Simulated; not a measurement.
An input for the program (LaS):

The input input.yaml:

```yaml
crystal:
  lattice:
    - [0.0, 2.927, 2.927]
    - [2.927, 0.0, 2.927]
    - [2.927, 2.927, 0.0]
  atoms:
    - { symbol: La, position: [-0.003883, 0.003693, -0.002828] }
    - { symbol: S, position: [0.500128, 0.498273, 0.49776] }
hamiltonian:
  xc: hse06
  pseudopotentials: { kind: paw }
kpoints:
  mp_grid: { grid: [4, 4, 4] }
scf:
  occupations: { method: tetrahedron }
output:
  forces: true
  stress: true
  efg: {}
```

Potentials or basis: built-in PAW.

Launch:

```bash
$ dft run input.yaml --threads 2 --pin off --max-ram 5632MiB --backend cpu --events-out ev --progress --plain --runs-dir out
```

Question: What does the program do with it?

Answer: The run stopped without a result. It printed:

Output:

```text
Error: 2 input errors — fix all and re-run
```

The run behind this (2 atoms in its input) lasted 0.03 s of wall time on 2 threads of Intel Xeon 6975P-C (Granite Rapids). The host was shared with other jobs. The program was a development build.
